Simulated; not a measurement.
# Li3As: further runs on the relaxed cell, part 2 of 3

The task, for Li3As: relax it again with other functionals.

DFT PBE, scalar-relativistic, plane waves, PAW. Steps at another level of theory say so in their titles or inputs.

## 3. Relaxing with PBE+D3(BJ)

Contents of input.yaml:

```yaml
crystal:
  lattice:
    - [4.364316628, 0.0, 0.0]
    - [-2.182158314, 3.77960907, 0.0]
    - [0.0, 0.0, 7.7918538618]
  atoms:
    - { symbol: Li, position: [0.0, 0.0, 0.25] }
    - { symbol: Li, position: [0.0, 0.0, 0.75] }
    - { symbol: Li, position: [0.3333333333, 0.6666666667, 0.5846324291] }
    - { symbol: Li, position: [0.6666666667, 0.3333333333, 0.0846324291] }
    - { symbol: Li, position: [0.3333333333, 0.6666666667, 0.9153675709] }
    - { symbol: Li, position: [0.6666666667, 0.3333333333, 0.4153675709] }
    - { symbol: As, position: [0.3333333333, 0.6666666667, 0.25] }
    - { symbol: As, position: [0.6666666667, 0.3333333333, 0.75] }
basis:
  ecutwfc: 420
kpoints:
  mp_grid: { grid: [9, 9, 4] }
hamiltonian:
  xc: pbe
  dispersion: d3bj
scf:
  occupations: { method: gaussian, width: 0.02 }
output:
  forces: true
  stress: true
  eigenvalues: true
relax:
  adjacent_minimum: "off"
  f_tol: 0.005
  max_steps: 50
  cell: { stress_tol: 0.05 }
```

On the command line:

```
> dft run input.yaml --threads 2 --pin off --max-ram 5120MiB --backend cpu --events-out ev --progress --plain --runs-dir out
```

Log:

```text
Warning: RAYON_NUM_THREADS=2 ignored (pool sized by the plan → 2); use --threads N
Engine: dft, aarch64-unknown-linux-gnu
Pseudopotentials: kind: paw
Pseudopotential: Li, paw, valence charge 3, recommended cutoff 420 eV (normal), Li.paw
Pseudopotential: As, paw, valence charge 15, recommended cutoff 420 eV (normal), As.paw
Functional definition: PBE
  parameter kappa = 0.804
  parameter beta = 0.06672455060314922
  exchange = pbe_x(kappa = kappa, mu = beta*pi^2/3)
  correlation = pbe_c(beta = beta)
Crystal: 8 atoms, lattice volume = 128.530 Å³
Basis set: ecut = 420 eV, 2517 PW (Γ), exchange–correlation on 60×60×108 points (8 copies of the dense FFT grid, shifted against one another)
Bands: 32, of which v1, the nominal top of the filled ones, is band 24 counted from 1 (23 counted from 0)
Symmetry: 24 space group operations
Space group: P63/mmc (ITA 194), of the structure as read, at distance tolerance 5.0e-5 Å
k-points: 36 of 324
Non-local potential: Li, projectors of the file, l = 0: 3, l = 1: 2, l = 2: 1
Non-local potential: As, projectors of the file, l = 0: 2, l = 1: 2, l = 2: 3, l = 3: 1
PAW form: soft (Blöchl's): semilocal exchange-correlation on the pseudo side does not see the compensation charge
PAW one-centre angular grid: Li, 110 points (default); XC on 64 Gauss nodes
PAW one-centre angular grid: As, 590 points (default); XC on 64 Gauss nodes
Initial density: superposition of atomic densities (neutral atoms: chi_scale 0, normalization atom), corrected by the library's trained network
Initial wavefunctions: pseudopotential atomic-orbital guess
Functional: x = pbe(κ = 0.804, μ = 0.2195149727645171), c = pbe(β = 0.06672455060314922)
SCF iter   1: F=—  HF=-10948.380158 eV  |F-HF|=—  |Δ(HF+E_count)|=         —  Δρ=9.77e-4  dr2=1.76e-3  ethr=1.77e-3  ⟨swp⟩=6.6  Hψ=4828  notcnv=0  defer=1
preconditioner: auto → Resta (q_TF=auto, 2.315 Å⁻¹)  ε∞=3.6  [insulator: Δε(μ)=0.627 eV  Ē_g=8.130 eV  σ=0.020 eV  W_gap=1.00  n_scr=22 (ndim 8)  ℏωp=13.1 eV  f_vac=0.000  D(μ)=0.00/eV (n_scr^D=0)  ε∞_Penn≈3.6]
SCF iter   2: F=—  HF=-10948.378841 eV  |F-HF|=—  |Δ(HF+E_count)|=   1.32e-3  Δρ=7.50e-4  dr2=1.63e-3  ethr=3.68e-6  ⟨swp⟩=2.0  Hψ=1702  notcnv=0  defer=52
SCF iter   3: F=—  HF=-10948.378510 eV  |F-HF|=—  |Δ(HF+E_count)|=   3.30e-4  Δρ=2.57e-4  dr2=1.16e-4  ethr=3.40e-6  ⟨swp⟩=2.0  Hψ=1332  notcnv=0  defer=52
SCF iter   4: F=—  HF=-10948.378551 eV  |F-HF|=—  |Δ(HF+E_count)|=   4.06e-5  Δρ=2.42e-4  dr2=1.23e-4  ethr=2.42e-7  ⟨swp⟩=2.5  Hψ=1771  notcnv=0  defer=52
SCF iter   5: F=—  HF=-10948.378520 eV  |F-HF|=—  |Δ(HF+E_count)|=   3.13e-5  Δρ=1.15e-4  dr2=2.76e-5  ethr=2.42e-7  ⟨swp⟩=2.0  Hψ=1244  notcnv=0  defer=52
SCF iter   6: F=—  HF=-10948.378442 eV  |F-HF|=—  |Δ(HF+E_count)|=   7.82e-5  Δρ=4.35e-5  dr2=4.20e-6  ethr=5.75e-8  ⟨swp⟩=2.0  Hψ=1344  notcnv=0  defer=52
SCF iter   7: F=—  HF=-10948.378440 eV  |F-HF|=—  |Δ(HF+E_count)|=   1.44e-6  Δρ=1.30e-5  dr2=3.51e-7  ethr=8.75e-9  ⟨swp⟩=2.0  Hψ=1328  notcnv=0  defer=52
SCF iter   8: F=-10948.378440 eV  HF=-10948.378440 eV  |F-HF|=2.34e-9  |Δ(HF+E_count)|=   1.25e-7  Δρ=1.36e-6  dr2=3.57e-9  ethr=2.08e-10  ⟨swp⟩=8.0  Hψ=4403  notcnv=0
SCF 1 converged in 8 iterations: F = -10948.378440 eV  dr2 = 3.57e-9
relax step   1: F+E_penalty+E_count = -10948.37843995 eV  Δ(F+E_penalty+E_count) = +0.000e0 eV  max|allowed force component| = 7.166e-3 eV/Å  Δτ_max = 0.0000 Å  P = -2.911 GPa  Ω = 128.530 Å³  (8 SCF iters, dr2 threshold 1.00e-7 eV, accepted)
Crystal: 8 atoms, lattice volume = 117.806 Å³
Basis set: ecut = 420 eV, 2299 PW (Γ), exchange–correlation on 60×60×108 points (8 copies of the dense FFT grid, shifted against one another)
Initial density: handed on by an earlier stage of this run
Initial wavefunctions: those handed on with the density
iter 1 solved again at ethr=1.26e-5 eV; its pass at ethr=3.10e-3 eV (dr2=6.03e-3 eV) is discarded
SCF iter   1: F=—  HF=-10948.483145 eV  |F-HF|=—  |Δ(HF+E_count)|=         —  Δρ=2.09e-3  dr2=6.13e-3  ethr=1.26e-5  ⟨swp⟩=2.1  Hψ=5576  notcnv=0
preconditioner: auto → Resta (q_TF=auto, 2.349 Å⁻¹)  ε∞=3.6  [insulator: Δε(μ)=0.494 eV  Ē_g=8.504 eV  σ=0.020 eV  W_gap=1.00  n_scr=22 (ndim 8)  ℏωp=13.7 eV  f_vac=0.000  D(μ)=0.00/eV (n_scr^D=0)  ε∞_Penn≈3.6]
SCF iter   2: F=—  HF=-10948.480564 eV  |F-HF|=—  |Δ(HF+E_count)|=   2.58e-3  Δρ=1.18e-3  dr2=2.32e-3  ethr=1.26e-5  ⟨swp⟩=2.0  Hψ=1458  notcnv=0
SCF iter   3: F=—  HF=-10948.480002 eV  |F-HF|=—  |Δ(HF+E_count)|=   5.63e-4  Δρ=2.46e-4  dr2=1.44e-4  ethr=4.83e-6  ⟨swp⟩=2.1  Hψ=1690  notcnv=0
SCF iter   4: F=—  HF=-10948.479956 eV  |F-HF|=—  |Δ(HF+E_count)|=   4.59e-5  Δρ=9.53e-5  dr2=1.81e-5  ethr=3.00e-7  ⟨swp⟩=2.0  Hψ=1782  notcnv=0
SCF iter   5: F=—  HF=-10948.479947 eV  |F-HF|=—  |Δ(HF+E_count)|=   8.90e-6  Δρ=3.93e-5  dr2=2.08e-6  ethr=3.77e-8  ⟨swp⟩=2.0  Hψ=1800  notcnv=0
SCF iter   6: F=-10948.479948 eV  HF=-10948.479948 eV  |F-HF|=2.13e-8  |Δ(HF+E_count)|=   1.60e-6  Δρ=7.80e-6  dr2=6.74e-8  ethr=1.67e-9  ⟨swp⟩=5.4  Hψ=4400  notcnv=0
SCF 2 converged in 6 iterations: F = -10948.479948 eV  dr2 = 6.74e-8
relax step   2: F+E_penalty+E_count = -10948.47994835 eV  Δ(F+E_penalty+E_count) = -1.015e-1 eV  max|allowed force component| = 1.280e-2 eV/Å  Δτ_max = 0.0021 Å  P = +0.117 GPa  Ω = 117.806 Å³  energy of the carried Pulay correction = +5.517e-4 eV  (6 SCF iters, dr2 threshold 8.00e-7 eV, accepted)
Crystal: 8 atoms, lattice volume = 118.151 Å³
iter 1 solved again at ethr=4.12e-8 eV; its pass at ethr=3.10e-3 eV (dr2=1.98e-5 eV) is discarded
SCF iter   1: F=—  HF=-10948.480115 eV  |F-HF|=—  |Δ(HF+E_count)|=         —  Δρ=1.67e-4  dr2=2.09e-5  ethr=4.12e-8  ⟨swp⟩=2.0  Hψ=5464  notcnv=0
preconditioner: auto → Resta (q_TF=auto, 2.348 Å⁻¹)  ε∞=3.6  [insulator: Δε(μ)=0.525 eV  Ē_g=8.504 eV  σ=0.020 eV  W_gap=1.00  n_scr=22 (ndim 8)  ℏωp=13.7 eV  f_vac=0.000  D(μ)=0.00/eV (n_scr^D=0)  ε∞_Penn≈3.6]
SCF iter   2: F=—  HF=-10948.480059 eV  |F-HF|=—  |Δ(HF+E_count)|=   5.59e-5  Δρ=9.40e-5  dr2=7.23e-6  ethr=4.12e-8  ⟨swp⟩=2.0  Hψ=1250  notcnv=0
SCF iter   3: F=—  HF=-10948.480059 eV  |F-HF|=—  |Δ(HF+E_count)|=   8.61e-8  Δρ=7.88e-6  dr2=6.64e-8  ethr=1.51e-8  ⟨swp⟩=2.0  Hψ=1346  notcnv=0
SCF iter   4: F=-10948.480059 eV  HF=-10948.480059 eV  |F-HF|=4.79e-9  |Δ(HF+E_count)|=   3.30e-8  Δρ=2.26e-6  dr2=8.15e-9  ethr=1.34e-10  ⟨swp⟩=3.5  Hψ=3156  notcnv=0
SCF 3 converged in 4 iterations: F = -10948.480059 eV  dr2 = 8.15e-9
relax step   3: F+E_penalty+E_count = -10948.48005942 eV  Δ(F+E_penalty+E_count) = -1.111e-4 eV  max|allowed force component| = 1.176e-2 eV/Å  Δτ_max = 0.0041 Å  P = -0.018 GPa  Ω = 118.151 Å³  energy of the carried Pulay correction = +5.333e-4 eV  (4 SCF iters, dr2 threshold 6.45e-8 eV, accepted)
Crystal: 8 atoms, lattice volume = 118.132 Å³
iter 1 solved again at ethr=1.63e-8 eV; its pass at ethr=3.10e-3 eV (dr2=7.80e-6 eV) is discarded
SCF iter   1: F=—  HF=-10948.480187 eV  |F-HF|=—  |Δ(HF+E_count)|=         —  Δρ=8.75e-5  dr2=7.85e-6  ethr=1.63e-8  ⟨swp⟩=2.0  Hψ=5415  notcnv=0
preconditioner: auto → Resta (q_TF=auto, 2.348 Å⁻¹)  ε∞=3.6  [insulator: Δε(μ)=0.517 eV  Ē_g=8.505 eV  σ=0.020 eV  W_gap=1.00  n_scr=22 (ndim 8)  ℏωp=13.7 eV  f_vac=0.000  D(μ)=0.00/eV (n_scr^D=0)  ε∞_Penn≈3.6]
SCF iter   2: F=—  HF=-10948.480127 eV  |F-HF|=—  |Δ(HF+E_count)|=   6.01e-5  Δρ=4.66e-5  dr2=2.52e-6  ethr=1.63e-8  ⟨swp⟩=2.2  Hψ=1453  notcnv=0
SCF iter   3: F=—  HF=-10948.480127 eV  |F-HF|=—  |Δ(HF+E_count)|=   4.35e-7  Δρ=4.26e-6  dr2=3.96e-8  ethr=5.25e-9  ⟨swp⟩=2.0  Hψ=1379  notcnv=0
SCF iter   4: F=-10948.480127 eV  HF=-10948.480127 eV  |F-HF|=9.46e-10  |Δ(HF+E_count)|=   3.72e-8  Δρ=2.28e-6  dr2=7.57e-9  ethr=1.80e-11  ⟨swp⟩=4.1  Hψ=3669  notcnv=0
SCF 4 converged in 4 iterations: F = -10948.480127 eV  dr2 = 7.57e-9
relax step   4: F+E_penalty+E_count = -10948.48012678 eV  Δ(F+E_penalty+E_count) = -6.736e-5 eV  max|allowed force component| = 2.501e-4 eV/Å  Δτ_max = 0.0021 Å  P = -0.004 GPa  Ω = 118.132 Å³  energy of the carried Pulay correction = +5.343e-4 eV  (4 SCF iters, dr2 threshold 8.64e-9 eV, accepted)
Initial wavefunctions: pseudopotential atomic-orbital guess (no wavefunctions were taken with the density)
iter 1 solved again at ethr=1.01e-6 eV; its pass at ethr=3.10e-3 eV (dr2=4.86e-4 eV) is discarded
SCF iter   1: F=—  HF=-10948.479687 eV  |F-HF|=—  |Δ(HF+E_count)|=         —  Δρ=2.71e-5  dr2=2.29e-7  ethr=1.01e-6  ⟨swp⟩=2.4  Hψ=6669  notcnv=0
eigensolver tolerance schedule: the retry pair's looser diagonalisation over-reported the residual by 2118.17 of it (diagonalisation noise at 2.24 of the residual, at the tolerance the schedule requests for it); recorded, not acted on — ethr = c·dr2/N_el stays at c = 1.0e-1
preconditioner: auto → Resta (q_TF=auto, 2.348 Å⁻¹)  ε∞=3.6  [insulator: Δε(μ)=0.518 eV  Ē_g=8.505 eV  σ=0.020 eV  W_gap=1.00  n_scr=22 (ndim 8)  ℏωp=13.7 eV  f_vac=0.000  D(μ)=0.00/eV (n_scr^D=0)  ε∞_Penn≈3.6]
SCF iter   2: F=—  HF=-10948.479628 eV  |F-HF|=—  |Δ(HF+E_count)|=   5.97e-5  Δρ=1.85e-5  dr2=1.84e-7  ethr=4.77e-10  ⟨swp⟩=2.0  Hψ=2016  notcnv=0
SCF iter   3: F=—  HF=-10948.479628 eV  |F-HF|=—  |Δ(HF+E_count)|=   1.37e-7  Δρ=7.55e-6  dr2=2.40e-8  ethr=3.84e-10  ⟨swp⟩=2.0  Hψ=1440  notcnv=0
SCF iter   4: F=—  HF=-10948.479628 eV  |F-HF|=—  |Δ(HF+E_count)|=   1.29e-8  Δρ=1.25e-6  dr2=1.07e-9  ethr=5.00e-11  ⟨swp⟩=2.0  Hψ=1790  notcnv=0
SCF iter   5: F=-10948.479628 eV  HF=-10948.479628 eV  |F-HF|=3.64e-12  |Δ(HF+E_count)|=  2.58e-10  Δρ=1.09e-7  dr2=1.81e-11  ethr=1.00e-12  ⟨swp⟩=2.6  Hψ=4098  notcnv=0
SCF 5 converged in 5 iterations: F = -10948.479628 eV  dr2 = 1.81e-11
relax step   5: F+E_penalty+E_count = -10948.47962769 eV  Δ(F+E_penalty+E_count) = +4.991e-4 eV  max|allowed force component| = 2.440e-4 eV/Å  Δτ_max = 0.0000 Å  P = -0.004 GPa  Ω = 118.132 Å³  stress off target by 7.61e-3 GPa  SCF on the basis re-selected at this cell (its energy is not comparable with the rows above)  (5 SCF iters)
basis re-selected at this cell: Δ(F+E_penalty+E_count) = +4.991e-4 eV, ΔP = -0.001 GPa vs the last step (what re-selecting the basis moved, of the pressure what is left beyond the Pulay correction that the steps carried, after the strain that the cell walked since its last selection, with what the two solves' SCF thresholds leave and, on support functions, any second-order correction that the steps lacked; it is no measure of the basis error at this ecutwfc). This SCF's stress stands 7.61e-3 GPa from its target on what of the cell is left free (relax.cell.stress_tol is 5.00e-2 GPa) and its largest allowed force component is 2.44e-4 eV/Å (relax.f_tol is 5.00e-3 eV/Å): within both
SCF converged after 5 iterations
Free energy (F): -10948.479628 eV
Harris-Foulkes:  -10948.479628 eV  (|F-HF|=3.64e-12)
Internal energy: -10948.479628 eV  (E = F + TS)
E sigma→0 (E₀):  -10948.479628 eV
Fermi energy:    5.242952 eV
--- Per-component energies (eV) ---
  E_band       = -1048.250114
  E_kinetic    = 345.379693
  E_local      = -4872.422871  (includes V_loc(G=0)·N_el)
  E_nonlocal   = -1539.183588
  E_hartree    = 2439.634434
  E_xc         = -226.678804
  E_vxc        = -246.830023  (∫ρ·V_xc dr)
  E_paw        = -3798.065702  (= ΣΔE_a)
  E_vpaw       = 385.537554  (= ΣTr[D̂ρ^β])
  E_aug_tail   = 0.000022  (compensation charges beyond the density's cutoff)
  E_ewald      = -3294.730247
  E_disp       = -2.412565  (pairwise vdW)
  E_smearing   = -0.000000  (= −TS)
  E_closure    = 0.000000  (closes the sum)
  Σ components = -10948.479628   (vs F -10948.479628, Δ=0.00e0)
--- Forces (eV/Å), atoms counted from 1 ---
  atom   1  Li    -0.00000000    -0.00000000     0.00000000
  atom   2  Li     0.00000000     0.00000000     0.00000000
  atom   3  Li    -0.00000000    -0.00000000     0.00024399
  atom   4  Li    -0.00000000     0.00000000     0.00024399
  atom   5  Li     0.00000000    -0.00000000    -0.00024399
  atom   6  Li    -0.00000000     0.00000000    -0.00024399
  atom   7  As    -0.00000000    -0.00000000     0.00000000
  atom   8  As     0.00000000     0.00000000     0.00000000
  max |Σ_I F_I| component: 3.70e-17 eV/Å
--- Stress (GPa, compression-positive) ---
       -0.002832       0.000000       0.000000
        0.000000      -0.002832       0.000000
        0.000000       0.000000      -0.007611
  P = ⅓ Tr σ = -0.0044 GPa (-0.044 kbar)
--- Band table (eV; the first three rows and the last of 36) ---
  k-point 0: bands = ["-40.6631", "-40.6349", "-40.6349", "-40.6072", "-40.3710", "-40.3708", "-29.0244", "-29.0240", "-29.0130", "-29.0130", "-29.0128", "-29.0128", "-29.0060", "-29.0060", "-29.0060", "-29.0060", "-5.1290", "-4.7613", "1.4049", "4.3911", "4.5047", "4.5047", "4.9841", "4.9841", "7.1043", "8.7046", "8.8021", "8.8021", "9.0459", "9.1769", "9.1769", "10.6439"]
  k-point 1: bands = ["-40.6609", "-40.6456", "-40.6243", "-40.6093", "-40.3709", "-40.3708", "-29.0244", "-29.0240", "-29.0130", "-29.0130", "-29.0128", "-29.0128", "-29.0060", "-29.0060", "-29.0060", "-29.0060", "-5.0810", "-4.8219", "1.6960", "3.6302", "4.5727", "4.5727", "4.9131", "4.9131", "7.8491", "8.6954", "8.6954", "8.8803", "8.9867", "8.9867", "9.0446", "10.9527"]
  k-point 2: bands = ["-40.6548", "-40.6548", "-40.6153", "-40.6153", "-40.3709", "-40.3709", "-29.0242", "-29.0242", "-29.0129", "-29.0129", "-29.0129", "-29.0129", "-29.0060", "-29.0060", "-29.0060", "-29.0060", "-4.9576", "-4.9576", "2.5032", "2.5032", "4.7411", "4.7411", "4.7411", "4.7411", "8.5082", "8.5082", "8.7204", "8.7204", "8.7204", "8.7204", "10.2441", "10.2441"]
  k-point 35: bands = ["-40.6470", "-40.6470", "-40.6209", "-40.6209", "-40.3722", "-40.3722", "-29.0242", "-29.0242", "-29.0131", "-29.0131", "-29.0130", "-29.0130", "-29.0055", "-29.0055", "-29.0050", "-29.0050", "-4.5050", "-4.5050", "2.0147", "2.0147", "2.4560", "2.4560", "3.6461", "3.6461", "7.5157", "7.5157", "8.7884", "8.7884", "11.7541", "11.7541", "11.8454", "11.8454"]
--- Relaxed structure (4 steps of the walk, 4 accepted, 1 SCFs on fresh bases) ---
  F+E_penalty+E_count = -10948.47962769 eV   max|allowed force component| = 2.440e-4 eV/Å   (the final SCF, on the basis selected at the relaxed cell)
  cell:  # Å, volume = 118.1320 Å³
    - [4.2496207881795, 0.0, 0.0]
    - [-2.12481039408975, 3.6802795590138957, 0.0]
    - [0.0, 0.0, 7.553295697095818]
  atoms:
    - { symbol: Li, position: [2.284192083753552e-34, 7.988382838835078e-34, 0.25] }
    - { symbol: Li, position: [-2.8024604012220456e-34, -8.657177681156153e-34, 0.7500000000000001] }
    - { symbol: Li, position: [0.33333333333333326, 0.6666666666666665, 0.5851634196250081] }
    - { symbol: Li, position: [0.6666666666666666, 0.33333333333333326, 0.08516341962500798] }
    - { symbol: Li, position: [0.33333333333333326, 0.6666666666666665, 0.914836580374992] }
    - { symbol: Li, position: [0.6666666666666666, 0.33333333333333326, 0.414836580374992] }
    - { symbol: As, position: [0.33333333333333326, 0.6666666666666665, 0.25] }
    - { symbol: As, position: [0.6666666666666666, 0.33333333333333326, 0.7500000000000001] }
```

It took 21 s on 2 threads of Arm Neoverse V2, shared host; peak memory 0.46 GiB.

The steps of the relaxation:

```csv
step,E - E(step 1) (eV/cell),largest force component (eV/Å),pressure (GPa),volume (Å³)
1,0.0000,0.0072,-2.91,128.53
2,-0.1015,0.0128,0.12,117.81
3,-0.1016,0.0118,-0.02,118.15
4,-0.1017,0.0003,0.00,118.13
5,-0.1012,0.0002,0.00,118.13
```

Step 1 is the start. Step 5 repeats the geometry before it on a plane-wave basis chosen anew for that cell, so its energy need not be comparable with the rows above.

|  | before | after | change |
| --- | --- | --- | --- |
| a (Å) | 4.364 | 4.250 | -2.6 % |
| b (Å) | 4.364 | 4.250 | -2.6 % |
| c (Å) | 7.792 | 7.553 | -3.1 % |
| volume (Å³/atom) | 16.07 | 14.77 | -8.1 % |
| shortest distance (Å) | 2.520 | 2.454 | -2.6 % |
| space group (0.01 Å) | P6_3/mmc | P6_3/mmc | same |

Forces and stress were held to the start's 24 operations: a distortion of lower symmetry was not tested.

(Part 2 of 3 ends here.)
